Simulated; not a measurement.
BH3 on a (110) slab of AgCl (Fm-3m (No. 225)), 4 planes, outer planes AgCl (top) and AgCl (bottom), 1 a cell of 44.5 Å², relaxed and still whole (its atoms last):

```yaml
crystal:
  lattice:
    - [7.93663, 0.00000, 0.00000]
    - [0.00000, 5.61205, 0.00000]
    - [0.00000, 0.00000, 24.15907]
  atoms:
    - { symbol: Ag, position: [0.25000, 0.00000, 0.33114] }
    - { symbol: Ag, position: [0.75000, 0.00000, 0.33114] }
    - { symbol: Cl, position: [0.25000, 0.50000, 0.33114] }
    - { symbol: Cl, position: [0.75000, 0.50000, 0.33114] }
    - { symbol: Ag, position: [0.50000, 0.50000, 0.41327] }
    - { symbol: Ag, position: [0.00000, 0.50000, 0.41327] }
    - { symbol: Cl, position: [0.50000, 0.00000, 0.41327] }
    - { symbol: Cl, position: [0.00000, 0.00000, 0.41327] }
    - { symbol: Ag, position: [0.74045, 0.99724, 0.49826] }
    - { symbol: Ag, position: [0.25708, 0.99391, 0.49641] }
    - { symbol: Cl, position: [0.74977, 0.50233, 0.49506] }
    - { symbol: Cl, position: [0.22855, 0.50075, 0.49957] }
    - { symbol: Ag, position: [0.03805, 0.46182, 0.60269] }
    - { symbol: Ag, position: [0.49550, 0.49625, 0.56494] }
    - { symbol: Cl, position: [0.99812, 0.04341, 0.57848] }
    - { symbol: Cl, position: [0.49480, 0.00233, 0.57532] }
    - { symbol: B, position: [0.99522, 0.82896, 0.64255] }
    - { symbol: H, position: [0.13728, 0.73021, 0.64217] }
    - { symbol: H, position: [0.98516, 0.94421, 0.68410] }
    - { symbol: H, position: [0.86727, 0.70682, 0.63624] }
```

The calculation used an electronic-structure code, DFT PBE, scalar-relativistic, plane waves, PAW. Plane waves to 420 eV, a k mesh through Γ of 2×3×1 on the computed 20-atom cell and Gaussian smearing (0.05 eV); no spin polarisation. A dipole correction removes the field between periodic images along c.

It binds with 1.13 eV a molecule against the clean slab and the free molecule (no zero-point or thermal terms); its shortest contact is H–Ag 1.95 Å. Take first-order desorption with no barrier to adsorption, no reaction on the face and an assumed prefactor of 10^13 s⁻¹.

Q: How long does a molecule stay at 300 K?

A: τ = ν⁻¹·exp(E/k_BT) with k_BT = 0.0259 eV: E/k_BT = 43.7, so τ ≈ 1×10^6 s. It outlasts a purge of seconds.

Q: Where does its peak lie in a desorption experiment heated at 2 K/s?

A: The peak obeys E/(k_B·T_p²) = (ν/β)·exp(−E/k_BT_p). Solving gives T_p ≈ 412 K (E/k_BT_p = 31.8). An error of 0.1 eV in E moves it by about 36 K, and larger molecules have larger prefactors, which lowers it.

Q: Is this physisorption or chemisorption?

A: The tightest contact, B–Ag 2.30 Å, is 1.00 times the sum of covalent radii, and deformation and lateral interaction add up to +1.11 eV. This is chemisorption.

The clean reference is an ideal cut relaxed in this small cell. Real faces with dangling bonds reconstruct or are passivated, and a lower clean face would weaken the binding, shorten τ and lower T_p.

The molecule may also break up before it leaves, which wasn't tried.

This functional has no dispersion correction, so weak binding is underestimated.

Cost: 7 runs of about 62 core-minutes in all, on Arm Neoverse V2 (shared hosts).